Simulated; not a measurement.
**Na2H6PtO6 — ²³Na NMR of the central transition**

Cell: a Materials Project structure (computed, not necessarily an observed phase), taken as it stands.

Space group P-3 (No. 147); a = 5.9177, c = 4.6162 Å, γ = 120.00°.

```
site  Wyckoff  site symmetry       x       y       z
  Na       2d            3..  0.6667  0.3333  0.9541
   H       6g              1  0.1850  0.3246  0.5933
  Pt       1a           -3..  0.0000  0.0000  0.0000
   O       6g              1  0.2793  0.2947  0.7518
```

One atom of each set is listed.

Method: Kohn–Sham DFT, PBE, plane waves and PAW, scalar-relativistic, 420 eV cutoff, Γ-centred 5×5×5 k-points, Fermi–Dirac smearing 0.02 eV.

²³Na has I = 3/2 and Q = 104.0 mb (Pyykkö 2018); at 28.2 T its Larmor frequency is ν₀ = 317.8 MHz. Only the quadrupole interaction is simulated: positions count from each site's isotropic chemical shift, and J coupling is left out, as are shift anisotropy and dipolar coupling, which fast spinning averages.

Question: Give C_Q, η, the quadrupolar product P_Q = |C_Q|(1 + η²/3)^½, the second-order isotropic shift and the breadth of the pattern (fast magic-angle spinning) for each Na site.

Answer: 

```
site         first shell  C_Q (MHz)     η  P_Q (MHz)  δ_QIS (ppm)  breadth (kHz)
  Na  6 O at 2.38–2.47 Å       1.82  0.00       1.82       -0.817          0.557
```

δ_QIS = −(ν_Q²/30ν₀²)[I(I+1) − 3/4](1 + η²/3) × 10⁶ ppm with ν_Q = 3|C_Q|/[2I(2I−1)]; it falls as 1/B₀² in ppm, and the breadth as 1/B₀ in kHz.

An axis of threefold or higher order runs through Na, so V_zz lies along it and η is zero.

Time and hardware: the run behind this (15 atoms in its input) took 12 s of wall time on one thread of Intel Xeon Platinum 8488C (Sapphire Rapids). Command: `dft run input.yaml --threads 1 --pin off --max-ram 2560MiB --backend cpu --events-out ev --progress --plain --runs-dir out`. The host was shared, and the program was a development build.
